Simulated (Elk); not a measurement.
Density of states of TePb

```cif
data_structure
_symmetry_space_group_name_H-M 'Fm-3m'
_symmetry_Int_Tables_number 225
_cell_length_a 6.5418
_cell_length_b 6.5418
_cell_length_c 6.5418
_cell_angle_alpha 90.000
_cell_angle_beta 90.000
_cell_angle_gamma 90.000
_cell_volume 279.96
loop_
_atom_site_label
_atom_site_type_symbol
_atom_site_symmetry_multiplicity
_atom_site_Wyckoff_symbol
_atom_site_fract_x
_atom_site_fract_y
_atom_site_fract_z
_atom_site_occupancy
Te1 Te 4 a 0.00000 0.00000 0.00000 1
Pb1 Pb 4 b 0.50000 0.00000 0.00000 1
```

The runs use the primitive cell with vectors (0.000, 3.271, 3.271), (3.271, 0.000, 3.271), (3.271, 3.271, 0.000) Å, to which the k mesh refers.

The cell is the one relaxed in the Materials Project (mp-19717), not relaxed further here; entries there can be hypothetical.

No spin–orbit coupling, which matters for the heavy atoms here.

Computed with DFT, PBE, all-electron APW+lo, Dirac cores, scalar-relativistic bands in Elk 11.2.3 with local patches.

Settings: a Γ-centred 6×6×6 k mesh, Fermi–Dirac smearing of 0.0272 eV, R·Kmax = 8 on the mean sphere radius, lmax = 10, no spin polarisation; no run of a second program bears this one out, and levels, gaps and moments can depend on Elk's basis and start.

States per eV and cell, averaged over 0.6 eV, from -8.4 to 5.9 eV, with energies (bin centres) from the valence-band top; empty bins are left out. The partial columns, the largest 4 alone, are parts inside the muffin-tin spheres by angular momentum, or the part between the spheres (interstitial), summed over atoms of an element.

| E (eV) | total | interstitial | Te p | Pb p | Pb s |
| --- | --- | --- | --- | --- | --- |
| -8.2 | 0.90 | 0.23 | 0.04 | 0.00 | 0.58 |
| -7.6 | 1.80 | 0.43 | 0.07 | 0.01 | 1.13 |
| -7.0 | 0.55 | 0.11 | 0.02 | 0.00 | 0.31 |
| -6.5 | 0.18 | 0.03 | 0.01 | 0.00 | 0.10 |
| -5.9 | 0.03 | 0.00 | 0.00 | 0.00 | 0.01 |
| -4.2 | 0.06 | 0.03 | 0.02 | 0.01 | 0.00 |
| -3.6 | 0.61 | 0.33 | 0.18 | 0.09 | 0.00 |
| -3.0 | 1.13 | 0.57 | 0.37 | 0.16 | 0.01 |
| -2.4 | 1.97 | 0.94 | 0.70 | 0.27 | 0.02 |
| -1.8 | 2.09 | 0.94 | 0.84 | 0.25 | 0.03 |
| -1.3 | 2.32 | 0.97 | 1.01 | 0.20 | 0.08 |
| -0.7 | 2.06 | 0.82 | 0.86 | 0.14 | 0.18 |
| -0.1 | 0.14 | 0.05 | 0.06 | 0.01 | 0.02 |
| 1.0 | 0.03 | 0.01 | 0.00 | 0.01 | 0.00 |
| 1.6 | 1.02 | 0.47 | 0.10 | 0.34 | 0.01 |
| 2.2 | 2.10 | 0.95 | 0.22 | 0.74 | 0.02 |
| 2.8 | 1.49 | 0.67 | 0.20 | 0.50 | 0.01 |
| 3.4 | 1.74 | 0.77 | 0.30 | 0.53 | 0.02 |
| 3.9 | 2.01 | 0.85 | 0.43 | 0.58 | 0.02 |
| 4.5 | 1.25 | 0.56 | 0.29 | 0.31 | 0.01 |
| 5.1 | 1.10 | 0.54 | 0.22 | 0.24 | 0.01 |
| 5.7 | 1.20 | 0.67 | 0.16 | 0.24 | 0.00 |

(1) Which of the resolved shells contributes most in the top eV of the valence band?

Results:

(1) Te p, with 42 % of all states there; Pb s follows with 9 %.

Time and hardware: the Elk run behind this (2 atoms in its input) took 59 s of wall time on one thread (processor not recorded). Launch command: `OMP_NUM_THREADS=1 elk`.
